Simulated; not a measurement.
# Two runs on SiF4

The cell comes from COD entry 1010134, which wasn't checked; take it as a given geometry. It is an old determination, and later ones may differ.

First run: DFT, PBE, all-electron PAW with datasets made for the crystal, scalar-relativistic.

Command: `dft run input.yaml --threads 2 --pin off --max-ram 6144MiB --backend cpu --events-out ev --progress --plain --runs-dir out` The run took 37 s on 2 threads of Arm Neoverse V1 (shared host), peak memory 0.91 GiB.

```yaml
crystal:
  lattice:
    - [-2.705, 2.705, 2.705]
    - [2.705, -2.705, 2.705]
    - [2.705, 2.705, -2.705]
  atoms:
    - { symbol: Si, position: [0.0, 0.0, 0.0] }
    - { symbol: F, position: [0.344, 0.344, 0.344] }
    - { symbol: F, position: [0.656, 0.0, 0.0] }
    - { symbol: F, position: [0.0, 0.0, 0.656] }
    - { symbol: F, position: [0.0, 0.656, 0.0] }
kpoints:
  mp_grid: { grid: [7, 7, 7] }
  band_path:
    path:
      - [0.0, 0.0, 0.0]
      - [0.5, -0.5, 0.5]
      - [0.0, 0.0, 0.5]
      - [0.0, 0.0, 0.0]
      - [0.25, 0.25, 0.25]
      - [0.5, -0.5, 0.5]
      - [0.25, 0.25, 0.25]
      - [0.0, 0.0, 0.5]
    npoints: 8
scf:
  occupations: { method: fermi_dirac, width: 0.02 }
hamiltonian:
  xc: pbe
  pseudopotentials: { kind: all_electron, datasets: crystal }
output:
  forces: true
  stress: true
  eigenvalues: true
  efg: { contact_densities: true }
```

Result: converged; pressure -4.26 GPa; largest force 1.297 eV/Å; gap on the k mesh 7.38 eV (the mesh can miss the band edges); 8 SCF iterations.

The input is then changed:

```diff
@@ -26,5 +26,5 @@
   occupations: { method: fermi_dirac, width: 0.02 }
 hamiltonian:
-  xc: pbe
+  xc: rpbe
   pseudopotentials: { kind: all_electron, datasets: crystal }
 output:
```

Predict the outcome of the changed run.

It converged; pressure -2.03 GPa; largest force 1.119 eV/Å; gap on the k mesh 7.57 eV (the mesh can miss the band edges); 8 SCF iterations.

The results part of its log:

```
SCF 1 converged in 8 iterations: F = -18783.519502 eV  dr2 = 6.68e-9
  Residual-converged pass: ⟨swp⟩=3.0  Hψ=1034  notcnv=0  max |occ|·‖R‖ = 5.5e-6 eV (tolerance 6.7e-6 eV)  dr2=6.42e-9  dr2_onsite=1.86e-9  max |Δocc| = 0.0e0
  greatest PAW one-centre occupation: 0.874 electrons in one spin orbital (limit 2), on the F atom at site 4 (counted from 0), in its partial waves of l = 0
NSCF: frozen V_eff on 57 k-points
SCF converged after 8 iterations
Free energy (F): -18783.519502 eV
Harris-Foulkes:  -18783.519502 eV  (|F-HF|=5.04e-9)
Internal energy: -18783.519502 eV  (E = F + TS)
E sigma→0 (E₀):  -18783.519502 eV
Past the cutoff: the bands carry plane waves up to 1.75 times it, of which those up to 1.5 times it add -0.000110 eV an atom, each by itself; the spheres take 0.000143 eV an atom off the energy for waves past 1.75 times it
By the cutoff:   a pressure is off by up to 0.006 GPa (1.2 times the spheres' own share and the shells' term, over an atom's volume, and 0.004 GPa: a bound that held against runs at twice the plane waves)
Past the cutoffs: a stress includes 0.0038 GPa for waves and charges beyond them, in addition to the slope of what the spheres take
In the spheres:  the bands' charges fall short by 8.3e-7 e at most (sound up to 1e-3), those of shells solved beside the bands by 1.9e-7 e (sound up to 5e-4)
Fermi energy:    1.316355 eV
--- Per-component energies (eV) ---
  The terms above E_closure are by the made datasets' own strengths, without shells solved beside the bands.
--- Forces (eV/Å), atoms counted from 1 ---
  atom   1  Si     0.00000000     0.00000000     0.00000000
  atom   2  F     -0.64616421    -0.64616421    -0.64616421
  atom   3  F     -0.64616421     0.64616421     0.64616421
  atom   4  F      0.64616421     0.64616421    -0.64616421
  atom   5  F      0.64616421    -0.64616421     0.64616421
  max |Σ_I F_I| component: 1.11e-16 eV/Å
--- Stress (GPa, compression-positive) ---
       -2.031682       0.000000       0.000000
        0.000000      -2.031682      -0.000000
        0.000000      -0.000000      -2.031682
  P = ⅓ Tr σ = -2.0317 GPa (-20.317 kbar)
  It holds what live shells' own plane waves past their cutoff add
--- PAW observables at the nuclei: V_zz in 10²¹ V/m², potentials from the cell's mean, atoms counted from 1 ---
  atom   1  Si V_zz =    -0.000000   η = 0.0000   by run symmetry: forbidden
            electrostatic potential = -1349.969885 V   contact ρ = 12823.801291 e/Å³
  atom   2  F  V_zz =   +13.525716   η = 0.0000   by run symmetry: allowed
            electrostatic potential = -731.562505 V   contact ρ = 3134.368581 e/Å³
  atom   3  F  V_zz =   +13.525716   η = 0.0000   by run symmetry: allowed
            electrostatic potential = -731.562505 V   contact ρ = 3134.368581 e/Å³
  atom   4  F  V_zz =   +13.525716   η = 0.0000   by run symmetry: allowed
            electrostatic potential = -731.562505 V   contact ρ = 3134.368581 e/Å³
  atom   5  F  V_zz =   +13.525716   η = 0.0000   by run symmetry: allowed
            electrostatic potential = -731.562505 V   contact ρ = 3134.368581 e/Å³
--- Band table (eV; the first three rows and the last of 20) ---
  k-point 0: bands = ["-23.8304", "-22.8436", "-22.8436", "-22.8436", "-7.1470", "-5.7984", "-5.7984", "-5.7984", "-3.4082", "-3.4082", "-3.2496", "-3.2496", "-3.2496", "-3.1435", "-3.1435", "-3.1435", "5.0722", "11.0269", "11.0269"]
  k-point 1: bands = ["-23.8058", "-22.8614", "-22.8538", "-22.8441", "-7.2278", "-5.8086", "-5.7492", "-5.6357", "-3.5693", "-3.5087", "-3.4003", "-3.2930", "-3.2822", "-3.0828", "-3.0408", "-2.9678", "5.3644", "10.6778", "10.8532"]
  k-point 2: bands = ["-23.7457", "-22.9075", "-22.8754", "-22.8452", "-7.3619", "-5.8301", "-5.6156", "-5.3047", "-3.7925", "-3.7246", "-3.6439", "-3.3760", "-3.3228", "-2.9962", "-2.8839", "-2.7611", "6.1199", "9.9182", "10.4536"]
  k-point 19: bands = ["-23.5565", "-22.9470", "-22.9470", "-22.9445", "-7.6772", "-5.1010", "-5.1010", "-5.0627", "-4.3105", "-4.2983", "-3.8646", "-3.8628", "-3.8628", "-2.5122", "-2.5122", "-2.5017", "8.3304", "9.2682", "9.2682"]
```
